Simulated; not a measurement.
Runs of the program on WS2. The cell holds a slab with vacuum, 3 atoms: a = 3.184 Å, b = 3.184 Å, c = 16.951 Å, α = 90.00°, β = 90.00°, γ = 120.00°.

```csv
task,level,cutoff (eV),gap on the mesh (eV),V0 of scaled cells (Å³/atom),B0 (GPa),largest force (eV/Å)
band structure,PBEsol,259,1.99,-,-,(c)
equation of state,r2SCAN,-,-,49.52,60,-
equation of state,LDA,-,-,(b),(a),-
band structure,LDA,260,1.98,-,-,0.40
band structure,r2SCAN,259,2.09,-,-,0.02
```

Alike in all rows: potentials or basis all-electron LAPW, scalar-relativistic; no spin polarisation; cell as given; k mesh 10 × 10 × 2; smearing fermi-dirac 0.05 eV; basis error allowed 0.002 eV/atom.

Q: Fill in the values left out.

A: (a) 63; (b) 47.87; (c) 0.12.

Caveats: spin-orbit coupling is left out, which moves the levels of the heavy elements (some runs); the cell was scaled at fixed shape and fractional positions, which overstates the stiffness of a crystal with free parameters, most of all of layers and chains (some runs).

A k mesh can miss the band edges, and the runs leave out spin-orbit coupling on W.

Time and hardware: 5 timed runs behind this (inputs of 3 atoms) took 51 s to 7.4 min of wall time each (median 60 s), on 2 threads of AMD EPYC 7R43 (Zen 3) or Arm Neoverse V2. Among them: LDA band structure, 51 s; r2SCAN equation of state, 7.4 min. Each time covers all that its run computed. The hosts were shared, and the program was a development build.
